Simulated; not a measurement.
## Ti3Au: all-electron results

```
CELL_PARAMETERS angstrom
4.14700 0.00000 0.00000
0.00000 4.14700 0.00000
0.00000 0.00000 4.14700
ATOMIC_POSITIONS crystal
Ti 0.00000 0.50000 0.50000
Ti 0.50000 0.00000 0.50000
Ti 0.50000 0.50000 0.00000
Au 0.00000 0.00000 0.00000
```

Atom numbers follow the list: Ti1, Ti2, Ti3, Au4.

The cell comes from COD entry 2310078, which wasn't checked; take it as a given geometry.

Spin polarisation is left out, and whether a magnetic state lies lower isn't shown here.

No spin–orbit coupling, which matters for the heavy atoms here.

Methods: DFT, PBE, all-electron LAPW, scalar-relativistic; DFT, PBE, PAW with the program's default frozen-core files, scalar-relativistic.

For LAPW: a Γ-centred 8×8×8 k mesh, Fermi–Dirac smearing of 0.05 eV, basis error target 0.5 meV/atom, no spin polarisation. PAW takes a cutoff of 420 eV at this cell. The runs share mesh, smearing and spin set-up. Values come from LAPW unless marked.

```yaml
Bader_charges_from_the_PAW_run: Ti1 +0.75, Au4 -2.25 e
Volume_per_atom: 17.83 Å³
```

Q: Predict this quantity. Pressure at this cell.

A: -6.28 GPa.

Q: Give the computed value. Löwdin charges (with 0.76 e of the cell spilling out of the atomic basis, so their sizes and signs hang on that basis).

A: Ti1 0.13, Au4 0.35 e.

Q: Give the computed value. Density of states at the Fermi level (0.2 eV bin).

A: 7.53 states/eV per cell.

Q: Band gap: what does the calculation give?

A: none: with an odd electron count and no spin polarisation the bands can't all be full, a metal in this set-up (spin order or a larger cell could open a gap).

Timing: of two timed runs behind this (inputs of 4 atoms), the shorter took 21 s of wall time and the longer 32 s, on one thread (processor not recorded). The program was a development build.
